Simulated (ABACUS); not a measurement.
Set up this calculation in ABACUS 3.10.1, as the native input.

```yaml
Task: relaxation of cell and atoms
Functional: BLYP
Dispersion: D2
Potentials_or_basis: PseudoDojo NC SR 0.4.1 PBE standard
Cutoff: 1361 eV
Density_cutoff: 5442 eV
Basis: DZP LCAO (the cutoffs set its grid)
k_mesh: 6 × 6 × 4
Occupations: fermi-dirac, width 0.05 eV
Spin: no spin polarisation
Radial_cutoff_of_the_potentials_pseudo_rcut: 7 bohr
Orbital_files: Pt Pt_confined-atom_7au_3s2p2d1f.orb, S S_confined-atom_7au_2s2p1d.orb
Max_steps_of_the_relaxation: 60
Force_threshold: 0.02 eV/Å
Optimiser: cg
Stress_threshold: 0.5 kbar
Held_in_the_relaxation: shape
SCF_threshold_on_the_density: 1e-07
Max_SCF_steps: 100
Eigensolver: genelpa
Mixing: broyden
Mixing_share: 0.7
Symmetry_key: 1
Bands: 29
D2_scale_factor: 1.2
```

The system is PtS.

```
Pt S
1.0
     3.49446    0.00000    0.00000
     0.00000    3.49446    0.00000
     0.00000    0.00000    6.11629
Pt S
2 2
Direct
  0.00000 0.50000 0.00000
  0.50000 0.00000 0.50000
  0.00000 0.00000 0.25000
  0.00000 0.00000 0.75000
```

The cell comes from a database or a generator and needn't be the stable form of this composition.

The input as run:

INPUT

```
INPUT_PARAMETERS
suffix              PtS
calculation         cell-relax
basis_type          lcao
pseudo_dir          ./
orbital_dir         ./
symmetry            1
dft_functional      GGA_X_B88+GGA_C_LYP
ecutwfc             100
pseudo_rcut         7
nspin               1
nbands              29
ks_solver           genelpa
smearing_method     fd
smearing_sigma      0.00367493
scf_thr             1e-07
scf_nmax            100
mixing_type         broyden
mixing_beta         0.7
cal_force           1
cal_stress          1
vdw_method          d2
vdw_s6              1.2
out_mul             1
relax_nmax          60
force_thr_ev        0.02
relax_method        cg
out_stru            1
stress_thr          0.5
fixed_axes          shape
```

STRU

```
ATOMIC_SPECIES
Pt 195.0840 Pt.upf
S 32.0600 S.upf

NUMERICAL_ORBITAL
Pt_confined-atom_7au_3s2p2d1f.orb
S_confined-atom_7au_2s2p1d.orb

LATTICE_CONSTANT
1.8897261246

LATTICE_VECTORS
3.4944617300 0.0000000000 0.0000000000
0.0000000000 3.4944617300 0.0000000000
0.0000000000 0.0000000000 6.1162938900

ATOMIC_POSITIONS
Cartesian

Pt
0.0
2
0.0000000000 1.7472308650 0.0000000000 1 1 1
1.7472308650 0.0000000000 3.0581469450 1 1 1

S
0.0
2
0.0000000000 0.0000000000 1.5290734725 1 1 1
0.0000000000 0.0000000000 4.5872204175 1 1 1
```

KPT

```
K_POINTS
0
Gamma
6 6 4 0 0 0
```

Potentials or basis: PseudoDojo NC SR 0.4.1 PBE standard, DZP LCAO (the cutoffs set its grid).

Launch:

```console
$ OMP_NUM_THREADS=1 mpirun -np 4 abacus > log
```

It gave:

```
Relaxed volume                         : 18.94 Å³/atom
Relaxed cell                           : a = 3.511 Å, b = 3.511 Å, c = 6.145 Å, α = 90.00°, β = 90.00°, γ = 90.00°
Space group after relaxing (to 0.05 Å) : P4_2/mmc (No. 131)
Energy gained by relaxing              : 1.9 meV/atom
Ionic steps                            : 3
Pressure after relaxing                : 0.0 GPa
Mulliken charges                       : Pt -0.04, -0.14; S +0.09 e
Dispersion energy per atom             : -1.345 eV
```

Caveat: the atomic orbitals were generated for these runs and aren't a published set; Mulliken charges move with the basis; the shape was held while the volume relaxed; the potentials were made for another functional, which shifts forces and pressure; the basis of atomic orbitals isn't converged, which shifts pressures, moduli and gaps.

It took 14 s on 4 MPI ranks on Intel(R) Xeon(R) 6975P-C (Granite Rapids) (shared host), peak memory 0.44 GiB a rank.
